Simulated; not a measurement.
Pressure against volume: AlRh

```cif
data_structure
_symmetry_space_group_name_H-M 'Pm-3m'
_symmetry_Int_Tables_number 221
_cell_length_a 2.9773
_cell_length_b 2.9773
_cell_length_c 2.9773
_cell_angle_alpha 90.000
_cell_angle_beta 90.000
_cell_angle_gamma 90.000
_cell_volume 26.39
loop_
_atom_site_label
_atom_site_type_symbol
_atom_site_symmetry_multiplicity
_atom_site_Wyckoff_symbol
_atom_site_fract_x
_atom_site_fract_y
_atom_site_fract_z
_atom_site_occupancy
Al1 Al 1 a 0.00000 0.00000 0.00000 1
Rh1 Rh 1 b 0.50000 0.50000 0.50000 1
```

The runs use the primitive cell with vectors (2.977, 0.000, 0.000), (0.000, 2.977, 0.000), (0.000, 0.000, 2.977) Å, to which the k mesh refers.

It takes space group Pm-3m (No. 221, cubic). The conventional cell has a = 2.977 Å, b = 2.977 Å, c = 2.977 Å, α = 90.00°, β = 90.00°, γ = 90.00°. Al (site symmetry m-3m) has 8 Rh at 2.58 Å as nearest neighbours. Around Rh (site symmetry m-3m) lie 8 Al at 2.58 Å.

The cell is the one relaxed in the Materials Project (mp-364), not relaxed further here; entries there can be hypothetical.

All numbers are computed: DFT, r2SCAN, all-electron LAPW, scalar-relativistic; DFT, r2SCAN, PAW with the program's default frozen-core files, scalar-relativistic.

For LAPW: a Γ-centred 11×11×11 k mesh, Fermi–Dirac smearing of 0.03 eV, basis error target 0.5 meV/atom, no spin polarisation. PAW takes a cutoff of 500 eV at this cell (files made with PBE, cores remade for this functional). The runs share mesh, smearing and spin set-up. Plane-wave (PAW) pressures include the program's estimate of the Pulay term.

The cell above is scaled evenly, with fractional coordinates and shape held.

| V/V(cell) | V (Å³/atom) | P, LAPW (GPa) | P, PAW (GPa) | free energy over the lowest listed, PAW (meV/atom) |
| --- | --- | --- | --- | --- |
| 0.9500 | 12.536 | 12.69 | 12.52 | 24.9 |
| 0.9750 | 12.866 | ? | ? | ? |
| 1.0000 | 13.196 | 0.34 | 0.16 | 0.0 |
| 1.0250 | 13.526 | -4.68 | -4.86 | 5.0 |
| 1.0500 | 13.856 | -9.05 | -9.23 | 19.6 |

Fill in the row V/V(cell) = 0.9750.

P, LAPW (GPa) = 6.09, P, PAW (GPa) = 5.92, free energy over the lowest listed, PAW (meV/atom) = 6.1.

What do Birch–Murnaghan fits to the pressures give?

LAPW: V0 = 13.22 Å³/atom, B0 = 213 GPa, B0′ = 4.5; PAW: V0 = 13.21 Å³/atom, B0 = 214 GPa, B0′ = 4.5.

PAW's V0 lies -0.08 % from the all-electron value and its B0 0.4 %. Symmetry fixes shape and coordinates here, so this is the relaxed modulus.

Cost: 10 timed runs behind this (inputs of 2 atoms) needed 4.7 to 19 s of wall time each (median 13 s), on one thread (processor not recorded). Launch command: `dft run input.yaml --threads 1 --pin off --max-ram 2048MiB --backend cpu --events-out ev --progress --plain --runs-dir out`. The program was a development build.
